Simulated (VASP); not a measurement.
A run of VASP 6.6.1 is set up as follows.

INCAR

```
PREC = Accurate
ENCUT = 520
EDIFF = 1E-7
ISMEAR = -1
SIGMA = 0.05
LREAL = F
LASPH = T
NELM = 100
ALGO = Normal
ISIF = 2
LWAVE = F
LCHARG = T
GGA = PE
LELF = T
LVHAR = T
NBANDS = 36
```

File KPOINTS:

```
regular mesh
0
Gamma
  7 7 3
```

File POSCAR:

```
HgTe
1.0
    4.6554375016      0.0000000000      0.0000000000
   -2.3277187508      4.0317271421      0.0000000000
    0.0000000000      0.0000000000     10.4231886400
Hg Te
3 3
Direct
    0.6838584700      0.0000000000      0.3333333333
    0.0000000000      0.6838584700      0.6666666667
    0.3161415300      0.3161415300      0.0000000000
    0.5144290500      0.0000000000      0.8333333333
    0.0000000000      0.5144290500      0.1666666667
    0.4855709500      0.4855709500      0.5000000000
```

Potentials or basis: VASP PAW PBE potentials, release 64 (Hg, Te).

Run with:

```sh
$ cat potpaw_PBE.64/Hg/POTCAR potpaw_PBE.64/Te/POTCAR > POTCAR
$ mpirun -np 1 vasp_std > vasp.out
```

Problem. What does it give for the largest force?

Solution. 0.179 eV/Å.

Problem. Estimate the pressure.

Solution. 1.2 GPa.

Problem. What does it give for the band gap on the k mesh?

Solution. 0.66 eV, indirect (least direct gap 0.81 eV).

Forces in eV/Å, atoms in the order of the input:
```
Hg  -0.033  0.000  0.000
Hg   0.016 -0.028  0.000
Hg   0.016  0.028  0.000
Te   0.179  0.000  0.000
Te  -0.090  0.155  0.000
Te  -0.090 -0.155  0.000
```

Caveat: spin-orbit coupling is left out, which moves the levels of the heavy elements; an odd mesh through Γ misses points on the zone boundary, where band edges often lie.

The PBE single point behind this (6 atoms in its input) needed 74 s on one MPI rank of Intel Xeon 6975P-C (Granite Rapids). The host was shared, so the time is rough.
